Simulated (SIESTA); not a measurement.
## TaW: band structure with PBE

Slab: TaW, a slab with vacuum.

```xyz
6
Lattice="2.8156 0.0000 0.0000 -0.9650 2.6451 0.0000 0.0000 0.0000 26.3035" Properties=species:S:1:pos:R:3 pbc="T T T"
W     0.9253    1.3226    7.5000
Ta    0.0000    0.0000    9.7607
W     0.9253    1.3226   12.0214
Ta    0.0000    0.0000   14.2821
W     0.9253    1.3226   16.5428
Ta    0.0000    0.0000   18.8035
```

| Property | Result |
| --- | --- |
| Program | SIESTA 5.4.2 |
| Task | band structure |
| Functional | PBE |
| Potentials or basis | PseudoDojo 0.4 standard (PBE files) |
| Basis | DZ (energy shift 0.003 Ry; two zetas on semicore shells) |
| Grid cutoff | 800 Ry |
| Energy shift | 0.003 Ry |
| k mesh | 7 × 7 × 1 |
| Occupations | fermi-dirac, width 0.05 eV |
| Spin | no spin polarisation |
| dipole correction | yes |

| Property | Result |
| --- | --- |
| Largest force | 0.389 eV/Å |
| Band gap on the k mesh | none (metal or under the smearing width) |

Forces on the atoms (eV/Å):
```
W    0.000  0.000  0.200
Ta   0.000  0.000 -0.379
W    0.000  0.000  0.084
Ta   0.000  0.000 -0.138
W    0.000  0.000  0.389
Ta   0.000  0.000 -0.155
```

Stress tensor (GPa, compression positive):
```
-2.94 -0.43  0.00
-0.43 -3.25  0.00
 0.00  0.00  0.29
```

Levels at the corners of the path, in eV from the Fermi level:
```tsv
point	band 36	band 37	band 38	band 39	band 40	band 41	band 42	band 43	band 44	band 45
Γ	-0.48	-0.41	-0.32	-0.09	-0.01	0.00	0.11	0.67	0.78	1.81
X	-1.76	-1.64	-0.81	-0.79	0.33	0.52	0.98	1.71	3.09	3.19
S	-1.86	-0.79	-0.66	0.44	0.61	2.19	2.41	2.75	2.75	3.15
R	-1.86	-0.79	-0.66	0.44	0.61	2.19	2.41	2.75	2.75	3.15
A	-1.76	-1.64	-0.81	-0.79	0.33	0.52	0.98	1.71	3.09	3.19
Z	-0.48	-0.41	-0.32	-0.09	-0.01	0.00	0.11	0.67	0.78	1.81
Γ	-0.48	-0.41	-0.32	-0.09	-0.01	0.00	0.11	0.67	0.78	1.81
Y	-1.45	-0.21	0.15	1.03	1.75	1.87	2.19	2.30	2.96	3.64
X1	-1.76	-1.64	-0.81	-0.79	0.33	0.52	0.98	1.71	3.09	3.19
A1	-1.76	-1.64	-0.81	-0.79	0.33	0.52	0.98	1.71	3.09	3.19
T	-1.45	-0.21	0.15	1.03	1.75	1.87	2.19	2.30	2.96	3.64
Y	-1.45	-0.21	0.15	1.03	1.75	1.87	2.19	2.30	2.96	3.64
Z	-0.48	-0.41	-0.32	-0.09	-0.01	0.00	0.11	0.67	0.78	1.81
T	-1.45	-0.21	0.15	1.03	1.75	1.87	2.19	2.30	2.96	3.64
```

It took 110 s on 1 thread of Arm Neoverse V2, on a shared host, peak memory 0.55 GiB.

Caveat: the basis has no polarisation orbitals; short orbitals over semicore shells can move pressures by several GPa; spin-orbit coupling is left out, which moves the levels of the heavy elements; the basis of atomic orbitals isn't converged, which shifts pressures, moduli and gaps.
